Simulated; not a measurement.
Infrared modes and screening in MgSe (F-43m)

Perturbation theory with PBEsol in a PAW code on the PBEsol cell, ground state and force constants on a 6×6×6 mesh. The values are computed, spin-unpolarised, and not measurements.

It is cubic, F-43m (No. 216); conventional cell a = 5.937 Å, 26.16 Å³ an atom. Around Mg lie 4 Se at 2.57 Å; around Se lie 4 Mg at 2.57 Å.

```xyz
2
Lattice="0.0000 2.9686 2.9686 2.9686 0.0000 2.9686 2.9686 2.9686 0.0000" Properties=species:S:1:pos:R:3 pbc="T T T"
Mg    0.0000    0.0000    0.0000
Se    1.4843    1.4843    1.4843
```

Optical modes without the longitudinal term:

| ω (cm⁻¹) | degeneracy | IR intensity, summed over the level ((D/Å)²/amu) |
| --- | --- | --- |
| 270 | 3 | 13.34 |

The optical mode at Γ lies at 270 cm⁻¹ without the longitudinal term. With the long-range field the highest mode reaches 333 cm⁻¹. The program warns that the force constants, and all that is formed from them, aren't settled on this k mesh.

ε∞: 4.76 in all directions. With the ions relaxed, ε⁰ is 7.2 in all directions. Born charges, averaged over directions: Mg +1.89, Se -1.89 e.

With one polar mode in a cubic crystal the Lyddane-Sachs-Teller relation applies: (ω_LO/ω_TO)² = (333.1/269.9)² = 1.523, and ε⁰/ε∞ = 7.248/4.761 = 1.523. The refractive index √ε∞ is 2.18.

For comparison, on the r2SCAN cell the mean ε∞ is 4.24 with r2SCAN (ground state on 6×6×6; least gap 3.33 eV), 4.66 with PBE (ground state on 6×6×6; least gap 2.65 eV).

The runs are scalar-relativistic, without spin-orbit coupling.

Cost: 8 timed runs behind this needed 4 to 78 s of wall time each (median 8.1 s), on 2 threads of Arm Neoverse N1. Of these: PBE band structure (2 atoms), 4 s; PBE relaxation (2 atoms), 4.3 s; PBEsol relaxation (2 atoms), 4.8 s; r2SCAN single point (2 atoms), 7 s; r2SCAN relaxation (2 atoms), 9.3 s; PBEsol phonon run, 35 s. Each time covers all that its run computed. The hosts were shared, so the times are rough. The program was a development build.
